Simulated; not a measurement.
# RbHO: a single-point run

The task is a single-point run on RbHO. The structure is shown as the input types it.

Computed with an electronic-structure code (density functional or hybrid calculation with the settings of its input, plane waves (as first typed), unless a step's input says otherwise).

### Step 1. The system as given

Symmetry: Cmc2_1, No. 36, orthorhombic system. Conventional cell: a = 4.119 Å, b = 10.837 Å, c = 4.219 Å, α = 90.00°, β = 90.00°, γ = 90.00°. Around Rb (site symmetry m) lie 4 H at 2.81 to 2.84 Å and 5 O at 2.84 to 3.05 Å. Around H (site symmetry m) lie 1 O at 0.97 Å. Around O (site symmetry m) lie 1 H at 0.97 Å.

As a file:

```
Rb H O
1.0
     2.05953   -5.41861    0.00000
     2.05953    5.41861    0.00000
     0.00000    0.00000    4.21886
Rb H O
2 2 2
Direct
  0.63800 0.36200 0.26194
  0.36200 0.63800 0.76194
  0.96575 0.03425 0.39454
  0.03425 0.96575 0.89454
  0.89965 0.10035 0.23891
  0.10035 0.89965 0.73891
```

### Step 2. Input and run

input.yaml

```yaml
crystal:
  lattice:
    - [2.059534639, -5.4186074129, 0.0]
    - [2.059534639, 5.4186074129, 0.0]
    - [0.0, 0.0, 4.2188586207]
  atoms:
    - { symbol: Rb, position: [0.6380002053, 0.3619997947, 0.2619361554] }
    - { symbol: Rb, position: [0.3619997947, 0.6380002053, 0.7619361554] }
    - { symbol: H, position: [0.9657501976, 0.0342498024, 0.3945439571] }
    - { symbol: H, position: [0.0342498024, 0.9657501976, 0.8945439571] }
    - { symbol: O, position: [0.8996500799, 0.1003499201, 0.2389118976] }
    - { symbol: O, position: [0.1003499201, 0.8996500799, 0.7389118976] }
kpoints:
  mp_grid: { grid: [4, 4, 4] }
hamiltonian:
  xc: pbe
scf:
  occupations: { method: fixed }
  n_extra_bands: 5
  convergence: { dr2_threshold: 1.0 }
  max_iter: 52
output:
  forces: true
  stress: true
  eigenvalues: true
```

The run is started by

```console
> dft run input.yaml --threads 4 --pin off --max-ram 4608MiB --backend cpu --events-out ev --progress --plain --runs-dir out
```

**Question.** How will this run end, and is anything wrong with its input?

The program finished normally, with warnings (force scf threshold loose, stress scf threshold loose). Its log warns: «scf.convergence.dr2_threshold = 1e0 eV is looser than this run's default, which is 1e-7 eV or tighter. The error in the forces grows as the threshold's square root ...»

The threshold asked is loose, but the program put off the close and ended at dr2 = 1.1e-8, so little accuracy was lost here.

To check: delete scf.convergence.dr2_threshold (the default then holds).

Of two timed runs behind this (inputs of 6 atoms), the shorter needed 2.2 s of wall time and the longer 2.5 s, on 4 threads of Arm Neoverse N1. For example: PBE single point, 2.2 s. The hosts were shared, so the times are rough. The program was a development build.
